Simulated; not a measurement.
# SbOF: one candidate structure

Where does SbOF go from the start given, structure reported for this formula (Pnma, No. 62)?

Program: an electronic-structure code. Level of theory: DFT PBE, scalar-relativistic, plane waves, PAW. These are calculated values, not measurements.

### Step 1. Starting point

Symmetry: Pnma, No. 62, orthorhombic system. Conventional cell: a = 8.873 Å, b = 4.099 Å, c = 5.483 Å, α = 90.00°, β = 90.00°, γ = 90.00°. Around Sb (site symmetry m) lie 1 F at 1.96 Å and 3 O at 2.00 to 2.16 Å. Around O (site symmetry m) lie 3 Sb at 2.00 to 2.16 Å. F (site symmetry m) has 1 Sb at 1.96 Å in its first shell of neighbours.

As a file:

```cif
data_structure
_symmetry_space_group_name_H-M 'Pnma'
_symmetry_Int_Tables_number 62
_cell_length_a 8.8730
_cell_length_b 4.0990
_cell_length_c 5.4830
_cell_angle_alpha 90.000
_cell_angle_beta 90.000
_cell_angle_gamma 90.000
_cell_volume 199.42
loop_
_atom_site_label
_atom_site_type_symbol
_atom_site_symmetry_multiplicity
_atom_site_Wyckoff_symbol
_atom_site_fract_x
_atom_site_fract_y
_atom_site_fract_z
_atom_site_occupancy
Sb1 Sb 4 c 0.07071 0.25000 0.21242 1
O1 O 4 c 0.05420 0.75000 0.09030 1
F1 F 4 c 0.26620 0.25000 0.04730 1
```

### Step 2. Quick check of gap, pressure and forces

input.yaml reads:

```yaml
crystal:
  lattice:
    - [8.873, 0.0, 0.0]
    - [0.0, 4.099, 0.0]
    - [0.0, 0.0, 5.483]
  atoms:
    - { symbol: Sb, position: [0.07071, 0.25, 0.21242] }
    - { symbol: Sb, position: [0.42929, 0.75, 0.71242] }
    - { symbol: Sb, position: [0.57071, 0.25, 0.28758] }
    - { symbol: Sb, position: [0.92929, 0.75, 0.78758] }
    - { symbol: O, position: [0.0542, 0.75, 0.0903] }
    - { symbol: O, position: [0.4458, 0.25, 0.5903] }
    - { symbol: O, position: [0.5542, 0.75, 0.4097] }
    - { symbol: O, position: [0.9458, 0.25, 0.9097] }
    - { symbol: F, position: [0.2662, 0.25, 0.0473] }
    - { symbol: F, position: [0.2338, 0.75, 0.5473] }
    - { symbol: F, position: [0.7662, 0.25, 0.4527] }
    - { symbol: F, position: [0.7338, 0.75, 0.9527] }
basis:
  ecutwfc: 420
kpoints:
  mp_grid: { grid: [2, 4, 4] }
hamiltonian:
  xc: pbe
scf:
  occupations: { method: gaussian, width: 0.1 }
  lower_state_search: "off"
output:
  forces: true
  stress: true
  eigenvalues: true
```

The run is started by

```bash
> dft run input.yaml --threads 1 --pin off --max-ram 2560MiB --backend cpu --events-out ev --progress --plain --runs-dir out
```

Standard output, cut to the lines that bear on the results:

```text
[...]
SCF converged after 7 iterations
Free energy (F): -31441.274958 eV
[...]
E sigma→0 (E₀):  -31441.274958 eV
Fermi energy:    7.775996 eV
[...]
--- Forces (eV/Å), atoms counted from 1 ---
  atom   1  Sb    -0.21512547     0.00000000     0.90334260
  atom   2  Sb     0.21512547     0.00000000     0.90334260
  atom   3  Sb    -0.21512547     0.00000000    -0.90334260
  atom   4  Sb     0.21512547     0.00000000    -0.90334260
  atom   5  O      0.24771976     0.00000000     0.30581420
  atom   6  O     -0.24771976     0.00000000     0.30581420
  atom   7  O      0.24771976     0.00000000    -0.30581420
  atom   8  O     -0.24771976     0.00000000    -0.30581420
[...]
--- Stress (GPa, compression-positive) ---
        6.213355       0.000000       0.000000
        0.000000       5.244708       0.000000
        0.000000       0.000000       5.511625
  P = ⅓ Tr σ = 5.6566 GPa (56.566 kbar)
--- Band table (eV; the first three rows and the last of 18) ---
[...]
```

Run time: 16 s. Hardware: 1 thread of Arm Neoverse V1, shared host; peak memory 0.52 GiB.

From the probe: pressure 5.7 GPa, largest force 0.93 eV/Å, gap on this mesh 3.31 eV. Stress or forces are large, so a loose relaxation on a coarse mesh comes first.

[end of part 1 of 4]
